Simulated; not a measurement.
**HfBrN: the gap from level to level**

A database entry relaxed whole under r2SCAN at zero pressure (Pmmn, No. 59):

```yaml
crystal:
  lattice:
    - [3.56943, 0.00000, 0.00000]
    - [0.00000, 4.10905, 0.00000]
    - [0.00000, 0.00000, 8.97862]
  atoms:
    - { symbol: Hf, position: [0.00000, 0.50000, 0.09605] }
    - { symbol: Hf, position: [0.50000, 0.00000, 0.90395] }
    - { symbol: Br, position: [0.50000, 0.50000, 0.32746] }
    - { symbol: Br, position: [0.00000, 0.00000, 0.67254] }
    - { symbol: N, position: [0.50000, 0.50000, 0.96645] }
    - { symbol: N, position: [0.00000, 0.00000, 0.03355] }
```

Its volume is 21.95 Å³ an atom, +3.9 % against the entry's 21.12, a cell as deposited in COD (2002).

Single points on this cell with plane-wave PAW DFT (r2SCAN 500 eV, hybrids 420 eV; fermi-dirac occupations of width 0.020 eV; no moments): r2SCAN on a 8×8×4 Γ-centred mesh; r2SCAN with spin-orbit coupling on a 6×6×2 Γ-centred mesh; HSE06 on a 6×6×2 Γ-centred mesh; PBE0 on a 6×6×2 Γ-centred mesh.

**Question.** What does each level give for gap and charges?

**Answer.** The runs give:

```tsv
level	gap (eV), or kind	pressure (GPa)	Bader charge of Hf (e)	Bader charge of Br (e)	Bader charge of N (e)
r2SCAN	2.52	0.0	+2.42	-0.66	-1.76
r2SCAN with spin-orbit coupling	2.53	-0.1	+2.42	-0.66	-1.76
HSE06	3.23	0.2	+2.45	-0.66	-1.79
PBE0	3.94	0.2	+2.46	-0.67	-1.79
```

Under r2SCAN the gap is 2.52 eV, over mesh and band path. HSE06 moves it by +0.71 eV and PBE0 by +1.42 eV; PBE0 keeps its exact exchange at long range, which widens the gap over HSE06's by 0.71 eV on their common mesh. Spin-orbit coupling moves the r2SCAN gap by +0.01 eV. The charge on Hf goes from +2.42 to +2.45 e under HSE06.

Caveats: the relaxation kept the start's symmetry; HSE06 is read on its mesh and at the zone's corners, PBE0 on its mesh alone; hybrid pressures are good to a few tenths of a GPa; no dispersion correction, so weakly bound layers or chains stand too far apart and gaps read wide; pressure is positive in compression.

Run times: 5 timed runs behind this (inputs of 6 atoms) needed 1.7 to 6.6 min of wall time each (median 3.4 min), on 2 threads of Arm Neoverse V1. Launch command: `dft run input.yaml --threads 2 --pin off --max-ram 5632MiB --backend cpu --events-out ev --progress --plain --runs-dir out`. The hosts were shared with other jobs. The program was a development build.
